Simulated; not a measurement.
# TiRh: the effect of target pressure

The system is TiRh.

```xyz
2
Lattice="3.1152 0.0000 0.0000 0.0000 3.1152 0.0000 0.0000 0.0000 3.1152" Properties=species:S:1:pos:R:3 pbc="T T T"
Rh    0.0000    0.0000    0.0000
Ti    1.5576    1.5576    1.5576
```

The cell comes from a database or a generator and needn't be the stable form of this composition.

Alike in all runs:

| Item | Value |
| --- | --- |
| Program | unnamed code |
| Task | relaxation of cell and atoms |
| Functional | PBEsol |
| Potentials or basis | all-electron LAPW, scalar-relativistic |
| Basis error allowed | 0.001 eV/atom |
| k mesh | 9 × 9 × 9 |
| Occupations | fermi-dirac, width 0.05 eV |
| Spin | no spin polarisation |

Each run relaxes the cell or the atoms first.

Task: One run gave: relaxed volume 13.87 Å³/atom. Which target pressure did it use?
A. 5 GPa
B. 10 GPa
C. 30 GPa
D. 0 GPa
E. 20 GPa

Result: B.

| target pressure | relaxed volume (Å³/atom) |
| --- | --- |
| 0 GPa | 14.49 |
| 5 GPa | 14.16 |
| 10 GPa | 13.87 |
| 20 GPa | 13.36 |
| 30 GPa | 12.93 |

Time and hardware: 5 timed runs behind this (PBEsol cell relaxation; inputs of 2 atoms) took 65 to 77 s of wall time each (median 68 s), on one thread of Intel Xeon at 2.5 GHz (Skylake/Cascade Lake). The hosts were shared, and the program was a development build.
